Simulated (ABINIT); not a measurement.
Set up this calculation in ABINIT 10.8.3 (patched build), as the native input.

| Item | Value |
| --- | --- |
| Task | equation of state |
| Functional | PBE |
| Potentials or basis | JTH PAW PBE v2.0 |
| Cutoff | 408 eV |
| k mesh | 10 × 10 × 10 |
| Occupations | fermi-dirac, width 0.05 eV |
| Spin | no spin polarisation |
| Fine-grid cutoff | 816.342 eV |
| Exchange and correlation inside the PAW spheres | full angular mesh (pawxcdev 0, this build's default; the released program takes 1) |

Crystal: Sc.

```
CELL_PARAMETERS angstrom
0.00000 2.26000 2.26000
2.26000 0.00000 2.26000
2.26000 2.26000 0.00000
ATOMIC_POSITIONS crystal
Sc 0.00000 0.00000 0.00000
```

This isn't the form of Sc at room conditions, which is hcp.

One way to write it, as run:

run.abi

```
# Datasets: one volume each
ndtset 7
getwfk -1
scalecart1 3*0.9795861087
scalecart2 3*0.9864848297
scalecart3 3*0.9932883884
scalecart4 3*1.0000000000
scalecart5 3*1.0066227096
scalecart6 3*1.0131594038
scalecart7 3*1.0196128224

# Pseudopotentials
pp_dirpath "./"
pseudos "Sc.GGA_PBE-JTH.xml"

# Structure
acell 3.196122651 3.196122651 3.196122651 Angstrom
rprim
     0.0000000000     0.7071067812     0.7071067812
     0.7071067812     0.0000000000     0.7071067812
     0.7071067812     0.7071067812     0.0000000000
ntypat 1
znucl 21
natom 1
typat 1
xred
     0.0000000000     0.0000000000     0.0000000000

# Plane-wave basis
ecut 15.0
pawecutdg 30.0

# k points
kptopt 1
ngkpt 10 10 10
nshiftk 1
shiftk 0.0 0.0 0.0

# Exchange and correlation
ixc 11

# Bands and occupations
nband 10
occopt 3
tsmear 0.00183747

# SCF cycle
nstep 100
tolvrs 1.0e-9

# Output
iomode 3
prtwf 1
prtden 0
prteig 0
prtebands 0
enunit 1
```

Potentials or basis: JTH PAW PBE v2.0.

Launch:

```console
$ abinit run.abi > log 2>&1
```

Results of the run:

```yaml
Equilibrium_volume: "24.65 Å³/atom (rough: see the caveat)"
Bulk_modulus: 52 GPa (rough)
```

Caveat: pressures at fixed basis lie under the slope of the energies; the minimum lies near or beyond the end of the volumes run.

Wall time 44 s on 1 thread of Arm Neoverse V1 (shared host), peak memory 0.12 GiB.
